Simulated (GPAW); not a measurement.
**Ru: relaxation of cell and atoms with PBEsol**

Ru:

```
CELL_PARAMETERS angstrom
2.70580 0.00000 0.00000
-1.35290 2.34329 0.00000
0.00000 0.00000 4.28190
ATOMIC_POSITIONS crystal
Ru 0.66667 0.33333 0.75000
Ru 0.33333 0.66667 0.25000
```

- Program: GPAW 26.7.0
- Task: relaxation of cell and atoms
- Functional: PBEsol
- Potentials or basis: PAW data sets generated in the run's folder for this functional
- Cutoff: 600 eV
- Basis: pw
- k mesh: 8 × 8 × 5
- Occupations: fermi-dirac, width 0.05 eV
- Spin: no spin polarisation
- Target pressure: 30 GPa
- Maxiter: 150
- Optimizer: BFGS
- Fmax: 0.02 eV/Å
- Max steps: 60
- Target pressure: 30 GPa
- Convergence: density=1e-05 forces=0.0001

```yaml
Relaxed_volume: 12.33 Å³/atom
Relaxed_cell: a = 2.620 Å, b = 2.620 Å, c = 4.149 Å, α = 90.00°, β = 90.00°, γ = 120.00°
Space_group_after_relaxing_to_0.05_Å: P6_3/mmc (No. 194)
Energy_change_on_relaxing_the_enthalpy_is_what_falls: +76.8 meV/atom
Ionic_steps: 5
Pressure_after_relaxing: 30.0 GPa
Band_gap_on_the_k_mesh: none (metal or under the smearing width)
```

Stress tensor (GPa, compression positive):
```
29.81  0.00  0.00
 0.00 29.81  0.00
 0.00  0.00 30.24
```

Step by step:
| step | energy change (eV) | largest force (eV/Å) | pressure (GPa) | volume (Å³) |
| --- | --- | --- | --- | --- |
| 1 | 0.0000 | 0.0000 | -7.46 | 27.15 |
| 2 | 0.0498 | 0.0000 | 17.37 | 25.36 |
| 3 | 0.1699 | 0.0000 | 31.61 | 24.58 |
| 4 | 0.1536 | 0.0000 | 29.96 | 24.67 |
| 5 | 0.1536 | 0.0000 | 29.95 | 24.67 |

Final structure:
```
Ru
1.0
     2.61998    0.00000    0.00000
    -1.30999    2.26897    0.00000
     0.00000    0.00000    4.14925
Ru
2
Direct
  0.66667 0.33333 0.75000
  0.33333 0.66667 0.25000
```

Levels at points of the mesh, in eV from the Fermi level:
| k point | band 13 | band 14 | band 15 | band 16 | band 17 | band 18 | band 19 | band 20 |
| --- | --- | --- | --- | --- | --- | --- | --- | --- |
| (0.00, 0.00, 0.00) | -2.81 | -2.21 | -2.21 | -1.60 | -1.60 | 1.35 | 1.35 | 1.39 |
| (0.50, 0.50, 0.00) | -2.36 | -1.96 | -1.73 | 1.69 | 2.18 | 2.25 | 4.63 | 6.88 |

Run time: 64 s on 1 thread of Arm Neoverse V2 (shared host), peak memory 0.21 GiB.

Caveat: the real-space grid changes only in steps as the cell moves.
